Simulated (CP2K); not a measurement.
# YN under changes of volume

One of the cells (18.567 Å³/atom); the others are scaled copies at fixed shape and fractional positions:

```
Y N
1.0
     3.74483    0.00000    0.00000
     1.87241    3.24312    0.00000
     1.87241    1.08104    3.05764
Y N
1 1
Direct
  0.00000 0.00000 0.00000
  0.25000 0.25000 0.25000
```

The cell comes from a database or a generator and needn't be the stable form of this composition.

| Property | Result |
| --- | --- |
| Program | CP2K 2026.2 |
| Functional | PBEsol |
| Potentials or basis | POTENTIAL_UZH Y GTH-PBE-q11, N GTH-PBE-q5; TZVP-MOLOPT-PBE-GTH basis |
| Density cutoff | 6123 eV |
| k mesh | 9 × 9 × 9 |
| Occupations | fermi-dirac, width 0.05 eV |
| Spin | no spin polarisation |

| volume (Å³/atom) | energy over the lowest point (meV/atom) | pressure (GPa) | gap on the mesh (eV) |
| --- | --- | --- | --- |
| 17.453 | 5.53 | 3.8 | 2.14 |
| 17.825 | 0.00 | 1.1 | 2.09 |
| 18.196 | 0.38 | -1.4 | 2.04 |
| 18.567 | ? | ? | ? |
| 18.939 | 17.00 | -5.6 | 1.94 |
| 19.310 | 32.04 | -7.4 | 1.90 |
| 19.681 | 51.05 | -9.0 | 1.85 |

Question: What does the run at 18.567 Å³/atom give?

Answer: Energy over the lowest point 6.14 meV/atom; pressure -3.6 GPa; gap on the mesh 1.99 eV.

Worked out: A Birch-Murnaghan fit of order 3 (a polynomial in V^(-2/3)) to the other rows has its minimum at 17.98 Å³/atom with B0 = V·E''(V) = 120 GPa and B' = 4.1. It gives 6.25 meV/atom at 18.567 Å³/atom, against the run's 6.14, and -dE/dV = -3.6 GPa, against -3.6. A straight line through the other rows of the gap, of slope -2.41 eV per unit of ln V, gives 1.99 eV, against the run's 1.99.

Energies are extrapolated to zero smearing.

Caveats: the potentials were made for another functional, which shifts forces and pressure; an odd mesh through Γ misses points on the zone boundary, where band edges often lie; the basis of atomic orbitals isn't converged, which shifts pressures, moduli and gaps. Spin-orbit coupling on Y is left out.

Run times: 7 timed runs behind this (PBEsol single point; inputs of 2 atoms) took 42 to 59 s of wall time each (median 45 s), on 2 threads of Arm Neoverse V1. Launch command: `OMP_NUM_THREADS=2 cp2k.psmp -i yn_eos.inp -o yn_eos.out`. The hosts were shared, so the times are rough.
